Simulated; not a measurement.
Runs of the program on CoSi. The structure is cubic, space group P2_13 (No. 198). The conventional cell has a = 4.438 Å, b = 4.438 Å, c = 4.438 Å, α = 90.00°, β = 90.00°, γ = 90.00°. Co (site symmetry 3) is surrounded by 7 Si at 2.28 to 2.47 Å. Around Si (site symmetry 3) lie 7 Co at 2.28 to 2.47 Å.

| spin | fixed moment (μB) | pressure (GPa) | moment (μB) | largest force (eV/Å) |
| --- | --- | --- | --- | --- |
| collinear, ferromagnetic start | 4.0 | 0.0 | 4.00 | - |
| collinear, ferromagnetic start | 6.0 | 8.1 | 6.00 | 0.24 |
| collinear, ferromagnetic start | 8.0 | 17.6 | 8.00 | (c) |
| collinear, ferromagnetic start | 2.0 | -5.0 | 2.00 | 0.13 |
| collinear, ferromagnetic start | 16.0 | 61.1 | 16.00 | 1.11 |
| collinear, ferromagnetic start | 10.0 | (b) | 10.00 | 0.68 |
| collinear, ferromagnetic start | 12.0 | 38.2 | 12.00 | 0.74 |
| collinear, program default start | 0.0 | (a) | 0.00 | (d) |

Alike in all rows: task single point; level PBEsol; potentials or basis built-in PAW; cell as given; k mesh 5 × 5 × 5; cutoff (eV) 420; smearing fermi-dirac 0.05 eV.

Question: Estimate the missing entries.

Answer: (a) -7.2; (b) 27.6; (c) 0.51; (d) 0.23.

Caveats: the total moment is fixed, so each spin has its own Fermi level; the PAW data sets come from PBE, with cores solved anew for the run's functional, which leaves a small shift of forces and pressure; the thresholds are loose for stress; the pressure on the cell as given is tens of GPa (some runs); forces of over 1 eV/Å show positions far from the minimum, so gaps and moduli don't describe the material at rest (some runs).

Cost: 8 timed runs behind this (PBEsol single point; inputs of 8 atoms) took 1.5 to 4.1 s of wall time each (median 3.2 s), on 4 threads of Arm Neoverse V2. Launch command: `dft run input.yaml --threads 4 --pin off --max-ram 11264MiB --backend cpu --events-out ev --progress --plain --runs-dir out`. The hosts were shared, so the times are rough. The program was a development build.
